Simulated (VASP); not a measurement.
# AlP: relaxation of the cell

AlP, F-43m (no. 216), 2 atoms in the cell. LDA; PAW potentials P, Al (LDA set).

## Input

INCAR.step1:
```
PREC     = Accurate       # precision mode
ENCUT    = 460            # plane-wave cutoff, eV
EDIFF    = 1E-8           # SCF threshold, eV
ISMEAR   = 0              # smearing method
SIGMA    = 0.02           # smearing width, eV
LREAL    = F              # projectors in reciprocal space
LASPH    = T              # aspherical terms in the spheres
ALGO     = Normal         # electronic algorithm
NELM     = 120            # most SCF steps
LWAVE    = F              # write WAVECAR
LCHARG   = F              # write CHGCAR
GGA      = CA             # functional
IBRION   = 2              # ionic algorithm
ISIF     = 3              # what is computed and relaxed
NSW      = 60             # ionic steps
EDIFFG   = -0.005         # ionic threshold
KPAR     = 4             
```

INCAR.step2, as INCAR.step1 but for:
```
- IBRION = 2
- EDIFFG = -0.005
+ IBRION = 1
+ EDIFFG = -0.001
```

KPOINTS:
```
k-points
0
Gamma
  10 10 10
```

POSCAR.step1:
```
AlP
1.0
    0.0000000000      2.7255000000      2.7255000000
    2.7255000000      0.0000000000      2.7255000000
    2.7255000000      2.7255000000      0.0000000000
P Al
1 1
Direct
    0.7500000000      0.7500000000      0.7500000000
    0.0000000000      0.0000000000      0.0000000000
```

Commands (each step's output is kept before the next begins):
```
cat potpaw_LDA.64/P/POTCAR potpaw_LDA.64/Al/POTCAR > POTCAR
cp INCAR.step1 INCAR
cp POSCAR.step1 POSCAR
mpirun -np 4 vasp_std > vasp.out
cp CONTCAR POSCAR
cp INCAR.step2 INCAR
mpirun -np 4 vasp_std > vasp.out
```

## Result

- Volume (A^3): 40.135
- Pressure left (GPa): 0.00
- Ionic steps: 4
- SCF steps in all: 41

Ionic steps (each pass sets up its plane waves anew for its first cell):

| Pass | Step | Energy (eV) | Volume (A^3/atom) | Pressure (GPa) | SCF steps |
|---|---|---|---|---|---|
| 1 | 1 | -11.41238 | 20.2460 | -0.79 | 13 |
| 1 | 2 | -11.41292 | 19.9562 | 0.51 | 8 |
| 1 | 3 | -11.41327 | 20.0673 | -0.00 | 7 |
| 2 | 4 | -11.41322 | 20.0673 | -0.00 | 13 |

The volume after each pass is 20.0673, 20.0673 A^3/atom.

VASP 6.6.1 took 5.8 s on 4 cores (Intel Xeon 6975P-C (Granite Rapids)), a shared host.
